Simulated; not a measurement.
# BaPbO3 (Pm-3m): relaxation of cell and atoms with r2SCAN

Aim: the relaxation of cell and atoms of BaPbO3 with r2SCAN.

All numbers are computed with an electronic-structure code; they aren't measurements. Logs are shortened: lines on timing, memory, paths and dates and some standing lists are left out, and cuts for length are marked.

## Step 1: The crystal as given

It takes space group Pm-3m (No. 221, cubic). The conventional cell has a = 4.362 Å, b = 4.362 Å, c = 4.362 Å, α = 90.00°, β = 90.00°, γ = 90.00°. Around Pb (site symmetry m-3m) lie 6 O at 2.18 Å. Ba (site symmetry m-3m) is surrounded by 12 O at 3.08 Å. O (site symmetry 4/mmm) is surrounded by 2 Pb at 2.18 Å.

The cell comes from a database or a generator and needn't be the stable form of this composition.

## Step 2: Relaxation of cell and atoms, r2SCAN

File input.yaml:

```yaml
crystal:
  lattice:
    - [4.362221, 0.0, 0.0]
    - [0.0, 4.362221, 0.0]
    - [0.0, 0.0, 4.362221]
  atoms:
    - { symbol: Pb, position: [0.0, 0.0, 0.0] }
    - { symbol: Ba, position: [0.5, 0.5, 0.5] }
    - { symbol: O, position: [0.5, 0.0, 0.0] }
    - { symbol: O, position: [0.0, 0.0, 0.5] }
    - { symbol: O, position: [0.0, 0.5, 0.0] }
hamiltonian:
  xc: r2scan
  pseudopotentials: { kind: paw }
kpoints:
  mp_grid: { grid: [6, 6, 6] }
scf:
  occupations: { method: fermi_dirac, width: 0.05 }
output:
  forces: true
  stress: true
  eigenvalues: true
relax:
  f_tol: 0.01
  max_steps: 40
  cell: { stress_tol: 0.05 }
```

Potentials or basis: built-in PAW.

Launch:

```bash
$ dft run input.yaml --threads 2 --pin off --max-ram 5632MiB --backend cpu --events-out ev --progress --plain --runs-dir out
```

The program printed:

```text
Warning: RAYON_NUM_THREADS=2 ignored (pool sized by the plan → 2); use --threads N
Engine: dft, x86_64-unknown-linux-gnu
Pseudopotentials: kind: paw
Pseudopotential: Pb, paw, valence charge 14, recommended cutoff 500 eV (meta_gga), Pb.paw
Pseudopotential: Ba, paw, valence charge 10, recommended cutoff 500 eV (meta_gga), Ba.paw
Pseudopotential: O, paw, valence charge 6, recommended cutoff 500 eV (meta_gga), O.paw
Functional definition: r2SCAN
  parameter k0 = 0.174
  parameter k1 = 0.065
  parameter a1 = 4.9479
  exchange = r2scan_x(k0 = k0, k1 = k1, a1 = a1)
  correlation = r2scan_c
Crystal: 5 atoms, lattice volume = 83.009 Å³
Basis set: ecut = 500 eV, 2103 PW (Γ), exchange–correlation on 128×128×128 points (64 copies of the dense FFT grid, shifted against one another)
Bands: 26, of which v1, the nominal top of the filled ones, is band 21 counted from 1 (20 counted from 0)
Symmetry: 48 space group operations
Space group: Pm-3m (ITA 221), of the structure as read, at distance tolerance 4.4e-5 Å
k-points: 20 of 216
Non-local potential: Pb, projectors of the file, l = 0: 2, l = 1: 2, l = 2: 2, l = 3: 2
Non-local potential: Ba, projectors of the file, l = 0: 3, l = 1: 2, l = 2: 2, l = 3: 2
Non-local potential: O, projectors of the file, l = 0: 2, l = 1: 2, l = 2: 1
PAW form: soft (Blöchl's): semilocal exchange-correlation on the pseudo side does not see the compensation charge
PAW frozen core: Pb, regenerated for the run's functional (the file was generated under x = pbe(κ = 0.804, μ = 0.2195149727645171), c = pbe(β = 0.06672455060314922))
PAW frozen core: Ba, regenerated for the run's functional (the file was generated under x = pbe(κ = 0.804, μ = 0.2195149727645171), c = pbe(β = 0.06672455060314922))
PAW frozen core: O, regenerated for the run's functional (the file was generated under x = pbe(κ = 0.804, μ = 0.2195149727645171), c = pbe(β = 0.06672455060314922))
PAW one-centre angular grid: Pb, 590 points (default); XC on 160 Gauss nodes
PAW one-centre angular grid: Ba, 302 points (default); XC on 160 Gauss nodes
PAW one-centre angular grid: O, 302 points (default); XC on 160 Gauss nodes
Initial density: superposition of atomic densities (neutral atoms: chi_scale 0, normalization atom), corrected by the library's trained network
Initial wavefunctions: pseudopotential atomic-orbital guess
Functional: x = r2scan, c = r2scan; τ floored in thin density (d = 2e-4 eV/Å³)
SCF iter   1: F=—  HF=-19592.593231 eV  |F-HF|=—  |Δ(HF+E_count)|=         —  Δρ=9.99e-3  dr2=7.55e-2  dr2_τ=1.35e-1  ethr=1.77e-3  ⟨swp⟩=9.2  Hψ=3194  notcnv=0
preconditioner: auto → Resta (q_TF=auto, 2.435 Å⁻¹)  ε∞=3.6  [insulator: Δε(μ)=0.282 eV  Ē_g=16.398 eV  σ=0.050 eV  W_gap=0.89  n_scr=18 (ndim 8)  ℏωp=26.4 eV  f_vac=0.003  D(μ)=0.28/eV (n_scr^D=0)  ε∞_Penn≈3.6]
SCF iter   2: F=—  HF=-19592.682465 eV  |F-HF|=—  |Δ(HF+E_count)|=   8.92e-2  Δρ=5.38e-3  dr2=1.31e-2  dr2_τ=1.72e-3  ethr=1.80e-4  ⟨swp⟩=3.1  Hψ=1194  notcnv=0  defer=16
SCF iter   3: F=—  HF=-19592.679818 eV  |F-HF|=—  |Δ(HF+E_count)|=   2.65e-3  Δρ=1.48e-3  dr2=2.10e-3  dr2_τ=2.80e-4  ethr=3.11e-5  ⟨swp⟩=2.0  Hψ=839  notcnv=0  defer=16
SCF iter   4: F=—  HF=-19592.679397 eV  |F-HF|=—  |Δ(HF+E_count)|=   4.21e-4  Δρ=4.31e-4  dr2=8.19e-5  dr2_τ=1.43e-5  ethr=4.99e-6  ⟨swp⟩=2.5  Hψ=840  notcnv=0  defer=16
SCF iter   5: F=—  HF=-19592.679438 eV  |F-HF|=—  |Δ(HF+E_count)|=   4.04e-5  Δρ=8.72e-5  dr2=7.76e-6  dr2_τ=4.84e-7  ethr=1.95e-7  ⟨swp⟩=2.9  Hψ=1030  notcnv=0  defer=16
SCF iter   6: F=—  HF=-19592.679439 eV  |F-HF|=—  |Δ(HF+E_count)|=   8.39e-7  Δρ=1.37e-5  dr2=1.17e-7  dr2_τ=9.36e-9  ethr=1.85e-8  ⟨swp⟩=2.5  Hψ=868  notcnv=0  defer=16
SCF iter   7: F=-19592.679439 eV  HF=-19592.679439 eV  |F-HF|=4.40e-10  |Δ(HF+E_count)|=   7.58e-8  Δρ=2.26e-6  dr2=6.00e-9  dr2_τ=8.78e-10  ethr=2.38e-10  ⟨swp⟩=11.8  Hψ=3083  notcnv=0
SCF 1 converged in 7 iterations: F = -19592.679439 eV  dr2 = 6.00e-9
relax step   1: F+E_penalty+E_count = -19592.67943879 eV  Δ(F+E_penalty+E_count) = +0.000e0 eV  max|allowed force component| = 1.629e-29 eV/Å  Δτ_max = 0.0000 Å  P = -5.213 GPa  Ω = 83.009 Å³  (7 SCF iters, dr2 threshold 1.00e-7 eV, accepted)
Crystal: 5 atoms, lattice volume = 77.588 Å³
Basis set: ecut = 500 eV, 1935 PW (Γ), exchange–correlation on 128×128×128 points (64 copies of the dense FFT grid, shifted against one another)
Initial density: handed on by an earlier stage of this run
Initial wavefunctions: those handed on with the density
iter 1 solved again at ethr=4.93e-5 eV; its pass at ethr=3.10e-3 eV (dr2=2.07e-2 eV) is discarded
SCF iter   1: F=—  HF=-19592.599022 eV  |F-HF|=—  |Δ(HF+E_count)|=         —  Δρ=5.90e-3  dr2=1.98e-2  dr2_τ=1.08e-1  ethr=4.93e-5  ⟨swp⟩=1.9  Hψ=3718  notcnv=0
preconditioner: auto → Resta (q_TF=auto, 2.463 Å⁻¹)  ε∞=3.7  [insulator: Δε(μ)=0.421 eV  Ē_g=16.698 eV  σ=0.050 eV  W_gap=0.93  n_scr=18 (ndim 8)  ℏωp=27.3 eV  f_vac=0.000  D(μ)=0.18/eV (n_scr^D=0)  ε∞_Penn≈3.7]
[... 29 lines left out ...]
Initial wavefunctions: pseudopotential atomic-orbital guess (no wavefunctions were taken with the density)
iter 1 solved again at ethr=8.14e-7 eV; its pass at ethr=3.10e-3 eV (dr2=3.42e-4 eV) is discarded
SCF iter   1: F=—  HF=-19592.747769 eV  |F-HF|=—  |Δ(HF+E_count)|=         —  Δρ=1.18e-4  dr2=1.08e-6  dr2_τ=4.09e-6  ethr=8.14e-7  ⟨swp⟩=3.1  Hψ=4609  notcnv=0
preconditioner: auto → Resta (q_TF=auto, 2.456 Å⁻¹)  ε∞=3.7  [insulator: Δε(μ)=0.398 eV  Ē_g=16.574 eV  σ=0.050 eV  W_gap=0.93  n_scr=18 (ndim 8)  ℏωp=27.1 eV  f_vac=0.002  D(μ)=0.19/eV (n_scr^D=0)  ε∞_Penn≈3.7]
SCF iter   2: F=—  HF=-19592.747773 eV  |F-HF|=—  |Δ(HF+E_count)|=   3.78e-6  Δρ=6.06e-5  dr2=2.95e-7  dr2_τ=3.39e-7  ethr=2.58e-9  ⟨swp⟩=3.0  Hψ=1038  notcnv=0
SCF iter   3: F=—  HF=-19592.747773 eV  |F-HF|=—  |Δ(HF+E_count)|=   6.36e-7  Δρ=1.03e-5  dr2=3.30e-8  dr2_τ=1.12e-8  ethr=7.03e-10  ⟨swp⟩=2.0  Hψ=922  notcnv=0
SCF iter   4: F=—  HF=-19592.747773 eV  |F-HF|=—  |Δ(HF+E_count)|=   3.13e-9  Δρ=1.09e-6  dr2=1.31e-9  dr2_τ=1.29e-10  ethr=7.86e-11  ⟨swp⟩=2.3  Hψ=906  notcnv=0
SCF iter   5: F=—  HF=-19592.747773 eV  |F-HF|=—  |Δ(HF+E_count)|=  1.13e-10  Δρ=5.62e-7  dr2=2.68e-10  dr2_τ=2.54e-11  ethr=3.13e-12  ⟨swp⟩=3.4  Hψ=1068  notcnv=0
SCF iter   6: F=-19592.747773 eV  HF=-19592.747773 eV  |F-HF|=3.64e-12  |Δ(HF+E_count)|=  7.28e-12  Δρ=1.05e-7  dr2=3.64e-12  dr2_τ=5.60e-13  ethr=1.00e-12  ⟨swp⟩=5.9  Hψ=2908  notcnv=0
SCF 5 converged in 6 iterations: F = -19592.747773 eV  dr2 = 3.64e-12
relax step   5: F+E_penalty+E_count = -19592.74777337 eV  Δ(F+E_penalty+E_count) = +1.160e-3 eV  max|allowed force component| = 2.879e-30 eV/Å  Δτ_max = 0.0000 Å  P = +0.010 GPa  Ω = 79.017 Å³  stress off target by 9.75e-3 GPa  SCF on the basis re-selected at this cell (its energy is not comparable with the rows above)  (6 SCF iters)
basis re-selected at this cell: Δ(F+E_penalty+E_count) = +1.160e-3 eV, ΔP = +0.012 GPa vs the last step (what re-selecting the basis moved, of the pressure what is left beyond the Pulay correction that the steps carried, after the strain that the cell walked since its last selection, with what the two solves' SCF thresholds leave and, on support functions, any second-order correction that the steps lacked; it is no measure of the basis error at this ecutwfc). This SCF's stress stands 9.75e-3 GPa from its target on what of the cell is left free (relax.cell.stress_tol is 5.00e-2 GPa) and its largest allowed force component is 2.88e-30 eV/Å (relax.f_tol is 1.00e-2 eV/Å): within both
SCF converged after 6 iterations
Free energy (F): -19592.747773 eV
Harris-Foulkes:  -19592.747773 eV  (|F-HF|=3.64e-12)
Internal energy: -19592.745822 eV  (E = F + TS)
E sigma→0 (E₀):  -19592.746797 eV
Entropy (-TS):   -0.001952 eV (-0.390 meV/atom)
Fermi energy:    9.016337 eV
--- Per-component energies (eV) ---
  E_band       = -44.239844
  E_kinetic    = 989.208710
  E_local      = -2355.938465  (includes V_loc(G=0)·N_el)
  E_nonlocal   = 555.579344
  E_hartree    = 923.032343
  E_xc         = -581.862187
  E_vxc        = -604.768128  (∫ρ·V_xc dr)
  E_paw        = -16179.632849  (= ΣΔE_a)
  E_vpaw       = -511.959688  (= ΣTr[D̂ρ^β])
  E_aug_tail   = 0.003077  (compensation charges beyond the density's cutoff)
  E_vtau       = 37.570585  (kinetic-family band-sum trace: ∫τ·v_τ [+ j·A + Jᵃ·Aᵃ] dr)
  E_ewald      = -2944.075891
  E_core_change = 0.940096  (= ΣΔE_core)
  E_smearing   = -0.001952  (= −TS)
  E_closure    = 0.000000  (closes the sum)
  Σ components = -19592.747773   (vs F -19592.747773, Δ=0.00e0)
--- Forces (eV/Å), atoms counted from 1 ---
  atom   1  Pb    -0.00000000    -0.00000000    -0.00000000
  atom   2  Ba    -0.00000000     0.00000000    -0.00000000
  atom   3  O      0.00000000     0.00000000    -0.00000000
  atom   4  O      0.00000000     0.00000000     0.00000000
  atom   5  O      0.00000000     0.00000000     0.00000000
  max |Σ_I F_I| component: 1.25e-30 eV/Å
--- Stress (GPa, compression-positive) ---
        0.009747       0.000000       0.000000
        0.000000       0.009747      -0.000000
        0.000000      -0.000000       0.009747
  P = ⅓ Tr σ = 0.0097 GPa (0.097 kbar)
--- Band table (eV; the first three rows and the last of 20) ---
  k-point 0: bands = ["-17.2268", "-9.7153", "-9.7153", "-9.5507", "-6.7252", "-6.7252", "-6.7252", "-4.5190", "-4.5190", "-1.9785", "-1.9785", "-1.9785", "4.6606", "4.6606", "4.6606", "7.4658", "7.7782", "7.7782", "7.7782", "8.1661", "8.1661", "8.1661", "14.0462", "14.0462", "16.1264", "16.4205"]
  k-point 1: bands = ["-17.2158", "-9.7129", "-9.6727", "-9.4196", "-6.7370", "-6.7370", "-6.7249", "-4.9699", "-4.5174", "-1.9459", "-1.9459", "-1.9199", "4.3125", "4.6590", "4.6590", "7.2307", "7.6339", "7.7351", "7.7351", "8.1104", "8.1104", "9.2813", "14.4109", "14.4452", "16.4685", "16.6106"]
  k-point 2: bands = ["-17.1935", "-9.7207", "-9.7082", "-8.8849", "-6.7602", "-6.7602", "-6.7242", "-5.9549", "-4.5143", "-1.8794", "-1.8794", "-1.8390", "3.9237", "4.6429", "4.6429", "6.8826", "7.3740", "7.6848", "7.6848", "7.9905", "7.9905", "11.3499", "15.1794", "15.3321", "16.5729", "17.2148"]
  k-point 19: bands = ["-17.1225", "-8.4517", "-8.4517", "-8.4517", "-7.1930", "-7.1930", "-6.8245", "-6.8245", "-6.8245", "-2.2210", "-2.2210", "-2.2210", "-0.4595", "7.3771", "7.3771", "7.3771", "8.6898", "8.6898", "8.6898", "8.8837", "8.8837", "14.2717", "14.2717", "14.2717", "16.2155", "18.2559"]
--- Relaxed structure (4 steps of the walk, 4 accepted, 1 SCFs on fresh bases) ---
  F+E_penalty+E_count = -19592.74777337 eV   max|allowed force component| = 2.879e-30 eV/Å   (the final SCF, on the basis selected at the relaxed cell)
  cell:  # Å, volume = 79.0172 Å³
    - [4.291151348584738, -7.785220719205955e-34, -2.6481536735324493e-34]
    - [-5.21731412668964e-34, 4.291151348584738, 0.0]
    - [-5.216060266048763e-34, 0.0, 4.291151348584738]
  atoms:
    - { symbol: Pb, position: [6.254613772530382e-36, -3.5872049577851935e-36, 3.679184572031866e-37] }
    - { symbol: Ba, position: [0.5, 0.5, 0.5] }
    - { symbol: O, position: [0.5, -1.0945574101957679e-35, 1.7476126717318684e-36] }
    - { symbol: O, position: [1.1313492559126474e-35, -3.5872049577839386e-36, 0.5] }
    - { symbol: O, position: [1.499267713120812e-35, 0.5, 3.679184572031866e-37] }
```

Wall time 32 s (2 threads of Intel Xeon at 2.50GHz (Skylake/Cascade Lake), shared host); peak memory 0.57 GiB.

Results:

```yaml
Free_energy: -19592.7478 eV
Relaxed_volume: 15.80 Å³/atom
Relaxed_cell: a = 4.291 Å, b = 4.291 Å, c = 4.291 Å, α = 90.00°, β = 90.00°, γ = 90.00°
Space_group_after_relaxing_to_0.05_Å: Pm-3m (No. 221)
Energy_gained_by_relaxing: 13.7 meV/atom
Ionic_steps: 5
Pressure_after_relaxing: 0.0 GPa
Band_gap_on_the_k_mesh: none (metal or under the smearing width)
```

Step by step:
```
step  energy change (eV)  largest force (eV/Å)  volume (Å³)
   1              0.0000                0.0000        83.01
   2             -0.0598                0.0000        77.59
   3             -0.0693                0.0000        79.18
   4             -0.0695                0.0000        79.02
   5             -0.0683                0.0000        79.02
```

Final structure:
```
Pb Ba O
1.0
     4.29115    0.00000    0.00000
     0.00000    4.29115    0.00000
     0.00000    0.00000    4.29115
Pb Ba O
1 1 3
Cartesian
  0.0000 0.0000 0.0000
  2.1456 2.1456 2.1456
  2.1456 0.0000 0.0000
  0.0000 0.0000 2.1456
  0.0000 2.1456 0.0000
```

Caveat: the plane-wave basis is chosen anew once the cell has moved, so the energies of steps on either side of that aren't comparable; the PAW data sets come from PBE, with cores solved anew for the run's functional, which leaves a small shift of forces and pressure. Spin-orbit coupling is left out, which matters for the levels of Ba, Pb.
